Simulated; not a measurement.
# HgTe (P3_121), random displacements

Computed with DFT r2SCAN, scalar-relativistic, plane waves, PAW. Settings: plane waves to 500 eV, k-mesh 6×6×4 (Γ-centred), Gaussian smearing 0.05 eV. Spin–orbit coupling is left out, which matters for the heavy elements here. No spin polarisation. Energies are free energies at this smearing, counted from the undisturbed cell; pressure is positive in compression.

Zero of the scan (as given, not relaxed at this level; this form isn't the usual structure):

```xyz
6
Lattice="4.6554 0.0000 0.0000 -2.3277 4.0317 0.0000 0.0000 0.0000 10.4232" Properties=species:S:1:pos:R:3 pbc="T T T"
Hg    0.7359    1.2746    0.0000
Hg   -1.5918    2.7571    6.9488
Hg    3.1837    0.0000    3.4744
Te    1.1303    1.9577    5.2116
Te   -1.1974    2.0740    1.7372
Te    2.3949    0.0000    8.6860
```

The atoms are displaced (Å, in the unstrained cell):

```tsv
atom	ux	uy	uz
Hg1	0.115	0.220	-0.312
Hg2	0.051	0.175	0.276
Hg3	-0.005	-0.192	0.339
Te4	-0.082	0.003	0.055
Te5	-0.179	-0.082	-0.167
Te6	0.101	-0.125	-0.191
```

The cell is not strained.

(1) What are the energy change, the stress and the forces?

## Answers

(1) ΔE = 343.2 meV/atom; stress (xx, yy, zz, yz, xz, xy; compression positive) (2.86, 5.63, 3.03, -0.49, 3.44, 2.08) GPa; gap on the mesh 0.46 eV.
```
atom Fx (eV/Å) Fy Fz
 Hg1      -0.22  -0.06   1.10
 Hg2      -4.08  -2.46  -3.54
 Hg3      -0.40   3.79  -3.48
 Te4       1.07  -2.93   2.67
 Te5       0.43  -0.74   0.40
 Te6       3.19   2.40   2.85
```

Cost: 1 run of about 1.8 core-minutes, on Oxide Virtual Turin-like Processor (Zen 5) (shared hosts).